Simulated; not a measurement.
Cu$_{3}$Sn: relaxed-ion elastic tensor

The calculation used DFT PBE, scalar-relativistic, plane waves, PAW. Cutoff 420 eV, 12×12×10 k-points (Γ-centred), Fermi-Dirac smearing of 0.15 eV. No spin polarisation.

The cell, relaxed at this level:
```
CELL_PARAMETERS angstrom
5.59895 0.00000 0.00000
-2.79947 4.84883 0.00000
0.00000 0.00000 4.31292
ATOMIC_POSITIONS crystal
Cu 0.15514 0.84486 0.75000
Cu 0.31028 0.15514 0.25000
Cu 0.84486 0.68972 0.25000
Cu 0.15514 0.31028 0.75000
Cu 0.68972 0.84486 0.75000
Cu 0.84486 0.15514 0.25000
Sn 0.33333 0.66667 0.25000
Sn 0.66667 0.33333 0.75000
```

It was relaxed at this level from a Materials Project cell. In a metal, frequencies and elastic constants depend on the k mesh and the smearing, soft modes and shear constants most. Spin–orbit coupling is left out, which matters for heavy elements.

Task: Give the relaxed-ion elastic constants (GPa, Voigt order xx yy zz yz xz xy, on the Cartesian axes of the cell above).

Result:
```
137.2  81.5  86.5   0.0   0.0   0.0
 81.5 137.2  86.5   0.0   0.0   0.0
 86.5  86.5 179.1   0.0   0.0   0.0
  0.0   0.0   0.0  51.7   0.0   0.0
  0.0   0.0   0.0   0.0  51.7   0.0
  0.0   0.0   0.0   0.0   0.0  27.9
```

Task: Is the crystal stable against homogeneous strain?

Result: Yes: the least eigenvalue of the tensor is 27.8 GPa.

Task: And the moduli of a polycrystal (Hill averages)?

Result: B = 106 GPa, G = 38 GPa, E = 102 GPa, ν = 0.34.

Timing: the PBE elastic-constant run behind this (8 atoms in its input) took 39 min of wall time on one thread of Intel Xeon 6975P-C (Granite Rapids), with a peak memory of 2.4 GiB. Command: `dft run input.yaml --threads 1 --pin off --max-ram 2560MiB --backend cpu --events-out ev --progress --plain --runs-dir out`. The host was shared, so the time is rough. The program was a development build.
